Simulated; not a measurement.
# AgPd (R-3m): relaxation of the atoms with BLYP+D3(BJ)

Aim: the relaxation of the atoms of AgPd with BLYP+D3(BJ).

Everything below comes from runs of the program. Logs are shortened: lines on timing, memory, paths and dates and some standing lists are left out, and cuts for length are marked.

### 1 The undisturbed crystal

Symmetry: R-3m, No. 166, trigonal system. The conventional cell has a = 2.824 Å, b = 2.824 Å, c = 13.903 Å, α = 90.00°, β = 90.00°, γ = 120.00°. Ag (site symmetry -3m) has 6 Ag at 2.82 Å and 6 Pd at 2.83 Å as nearest neighbours. Around Pd (site symmetry -3m) lie 6 Pd at 2.82 Å and 6 Ag at 2.83 Å.

The cell comes from a database or a generator and needn't be the stable form of this composition.

### 2 Relaxation of the atoms, BLYP+D3(BJ) (atoms moved at random, drawn with an rms of 0.05 Å)

Input file run.py:

```python
import json

import ase.io
import numpy as np
from ase.calculators.calculator import CalculationFailed, Calculator
from ase.stress import full_3x3_to_voigt_6_stress
from ase.units import GPa
from ase.optimize import BFGS

import dft as az

class DftCalculator(Calculator):
    implemented_properties = ["energy", "free_energy", "forces", "stress", "magmom"]

    def calculate(self, atoms, properties, system_changes):
        super().calculate(atoms, properties, system_changes)
        structure = atoms.copy()
        structure.set_constraint()
        structure.set_momenta(None)
        structure.set_masses(None)
        outcome = (
            az.Crystal.from_ase(structure)
            .calculation()
            .basis(xc_grid=2)
            .kpoints(8, 8, 8)
            .functional("blyp", dispersion="d3bj")
            .pseudopotentials(kind="paw")
            .scf(tolerance=1e-09)
            .occupations(method="fermi_dirac", width=0.1)
            .forces()
            .stress()
            .run(threads=2)
        )
        if not outcome.report["converged"]:
            raise CalculationFailed("SCF not converged")
        report = outcome.report
        self.results = {
            "free_energy": report["lagrangian_ev"],
            "energy": report["lagrangian_ev"],
            "forces": np.array(report["forces_ev_ang"]),
            "stress": -GPa * full_3x3_to_voigt_6_stress(report["stress_gpa"]),
            "magmom": report["magnetization_mub"],
        }

np.set_printoptions(precision=5, suppress=True, linewidth=110)
atoms = ase.io.read("AgPd.cif")
atoms.info.pop("occupancy", None)
atoms.calc = DftCalculator()
BFGS(atoms).run(fmax=0.03, steps=30)
print(f"final energy {atoms.get_potential_energy():.6f} eV")
print("cell (A)", atoms.cell[:], "scaled positions", atoms.get_scaled_positions(wrap=False), sep="\n")
```

Input file AgPd.cif:

```cif
data_AgPd
_cell_length_a 4.91277512
_cell_length_b 4.91277512
_cell_length_c 4.91277512
_cell_angle_alpha 33.40499722
_cell_angle_beta 33.40499722
_cell_angle_gamma 33.40499722
_space_group_name_H-M_alt 'P1'
_space_group_name_Hall 'P 1'
_space_group_IT_number 1
loop_
_space_group_symop_operation_xyz
'x,y,z'
loop_
_atom_site_label
_atom_site_type_symbol
_atom_site_symmetry_multiplicity
_atom_site_Wyckoff_symbol
_atom_site_fract_x
_atom_site_fract_y
_atom_site_fract_z
_atom_site_occupancy
Ag1 Ag 1 a -0.0035160000 0.0004730000 0.0074980000 1
Pd1 Pd 1 a 0.4758890000 0.5122300000 0.5211340000 1
```

Potentials or basis: built-in PAW.

The run is started by

```
> python run.py
```

Output:

```text
DeckWarning: basis.ecutwfc = 420 eV, auto-derived from the records' recommended cutoffs: set by Ag (normal level)
DeckWarning: output.stress: scf.convergence.dr2_threshold = 1e-9 eV is looser than the 2e-10 eV advised for a printed stress (1e-10 eV for each atom of the cell: 2). What an SCF threshold leaves in a stress goes as its square root, and in the free energy as the threshold itself, and one threshold admits the most on a small cell: of the crystals measured, under no hybrid functional and no lock of the moments, on runs that ended wi [...]
PlacementWarning: RAYON_NUM_THREADS=2 ignored (pool sized by the plan → 2); use plan(threads=…)
      Step          Energy          fmax
BFGS:    0   -14596.201419        0.214441
BFGS:    1   -14596.202584        0.166548
BFGS:    2   -14596.204455        0.065841
BFGS:    3   -14596.204584        0.064917
BFGS:    4   -14596.205655        0.041548
DeckWarning: the atoms were moved onto the symmetric positions of the space group found under crystal.symmetry.tolerance 1.0e-5 (fractional; no operation is sought that the atoms, as they stand in a round, miss by more than twice it, and no atom is moved by as much as it), and the run uses the moved positions. Before a round's move an operation carried an atom to 2.20e-5 Å from where it should land, the largest such distance. Ato [...]
BFGS:    5   -14596.205770        0.015619
final energy -14596.205770 eV
cell (A)
[[4.91278 0.      0.     ]
 [4.10118 2.70475 0.     ]
 [4.10118 1.23061 2.40858]]
scaled positions
[[0.98633 0.00638 0.01434]
 [0.48605 0.50632 0.5143 ]]
```

engine_input.yaml:

```text
crystal:
  lattice:
    - [4.91277512, 0.0, 0.0]
    - [4.101183924861981, 2.70474579103928, 0.0]
    - [4.101183924861981, 1.2306090923911277, 2.408578638091143]
  atoms:
    - { symbol: Ag, position: [0.9964839999999999, 0.0004730000000000008, 0.007497999999999999] }
    - { symbol: Pd, position: [0.47588899999999984, 0.5122300000000001, 0.521134] }
basis:
  xc_grid: 2
kpoints:
  mp_grid:
    grid: [8, 8, 8]
hamiltonian:
  xc: blyp
  dispersion: d3bj
  pseudopotentials:
    kind: paw
scf:
  convergence:
    dr2_threshold: 1.0e-09
  occupations:
    method: fermi_dirac
    width: 0.1
output:
  forces: true
  stress: true
```

Wall time 50 s (2 threads of Arm Neoverse V1, shared host); peak memory 0.58 GiB.

Results:

```
Free energy                  : -14596.2058 eV
Energy gained by relaxing    : 2.2 meV/atom
Ionic steps                  : 6
Pressure after relaxing      : -2.3 GPa
Largest force after relaxing : 0.016 eV/Å
```

Forces on the atoms (eV/Å):
```
Ag  -0.015 -0.004 -0.002
Pd   0.015  0.004  0.002
```

Stress tensor (GPa, compression positive):
```
-2.86 -0.28 -0.17
-0.28 -2.02 -0.05
-0.17 -0.05 -1.96
```

The path:
| step | energy change (eV) | largest force (eV/Å) | pressure (GPa) |
| --- | --- | --- | --- |
| 1 | 0.0000 | 0.2144 | -2.19 |
| 2 | -0.0012 | 0.1665 | -2.22 |
| 3 | -0.0030 | 0.0658 | -2.25 |
| 4 | -0.0032 | 0.0649 | -2.26 |
| 5 | -0.0042 | 0.0415 | -2.28 |
| 6 | -0.0044 | 0.0156 | -2.28 |

Final structure:
```yaml
crystal:
  lattice:
    - [4.91278, 0.00000, 0.00000]
    - [4.10118, 2.70475, 0.00000]
    - [4.10118, 1.23061, 2.40858]
  atoms:
    - { symbol: Ag, position: [0.98633, 0.00638, 0.01434] }
    - { symbol: Pd, position: [0.48605, 0.50633, 0.51429] }
```

Caveat: the potentials were made for another functional, which shifts forces and pressure; the thresholds are loose for stress.
